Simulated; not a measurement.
The cell is a 7-atom cell of Sr₂SnO₄ started from a crystallographic database; cell and atoms were relaxed with r2SCAN. The symmetry is I4/mmm (No. 139, tetragonal); conventional cell a = 4.057 Å, c = 12.623 Å, 14.84 Å³ an atom. Sr is surrounded by 9 O at 2.40–2.88 Å; Sn is surrounded by 6 O at 2.03–2.06 Å; O is surrounded by 1 Sn at 2.06 Å and 5 Sr at 2.40–2.88 Å; O is surrounded by 2 Sn at 2.03 Å and 4 Sr at 2.74 Å.

```cif
data_structure
_symmetry_space_group_name_H-M 'I4/mmm'
_symmetry_Int_Tables_number 139
_cell_length_a 4.0568
_cell_length_b 4.0568
_cell_length_c 12.6225
_cell_angle_alpha 90.000
_cell_angle_beta 90.000
_cell_angle_gamma 90.000
_cell_volume 207.74
loop_
_atom_site_label
_atom_site_type_symbol
_atom_site_symmetry_multiplicity
_atom_site_Wyckoff_symbol
_atom_site_fract_x
_atom_site_fract_y
_atom_site_fract_z
_atom_site_occupancy
Sr1 Sr 4 e 0.00000 0.00000 0.35368 1
Sn1 Sn 2 a 0.00000 0.00000 0.00000 1
O1 O 4 e 0.00000 0.00000 0.16332 1
O2 O 4 c 0.50000 0.00000 0.00000 1
```

The questions ask for values computed with a PAW code on this geometry. No magnetic order and no zero-point or thermal motion.

Q: What gap does PBE give, and where are the band edges?

A: PBE gives an indirect gap of 2.93 eV, from X to Γ; the least direct gap is 3.31 eV at Γ.

Q: What does PBE+SOC give for the gap (8×8×8 mesh)?

A: The PBE+SOC gap is indirect, 2.94 eV (X to Γ), below the direct gap of 3.30 eV at Γ. The gap differs by +0.01 eV from PBE's.

Q: Estimate the gap with r2SCAN on 8×8×8.

A: With r2SCAN the valence top lies at X and the conduction bottom at Γ, 3.58 eV higher; the smallest vertical gap, at Γ, is 3.96 eV. The gap differs by +0.65 eV from PBE's.

Q: Estimate the gap with HSE06 on 6×6×6.

A: HSE06 gives an indirect gap of 4.51 eV, from X to Γ; the least direct gap is 4.89 eV at Γ. The gap differs by +1.58 eV from PBE's.

Q: How does the gap change from PBE to DDH-PBE0 (6×6×6)?

A: DDH-PBE0 gives an indirect gap of 5.28 eV, from X to Γ; the least direct gap is 5.65 eV at Γ. The share of exact exchange is 0.254. The gap differs by +2.35 eV from PBE's.

Q: Roughly how does the cost of the PBE+SOC run (8×8×8) compare with r2SCAN's (8×8×8)?

A: About 3 times as much (2.4 core-minutes against 40 core-seconds, on 4 threads of Arm Neoverse V1 (shared host)).

Q: How strongly does the crystal screen a field with clamped ions (PBE)?

A: ε∞: 3.91 along x and y, 3.98 along z. Born charges, averaged over directions: Sr +2.48, Sn +4.06, O -2.27 to -2.24 e.

Only the levels marked +SOC include spin-orbit coupling.
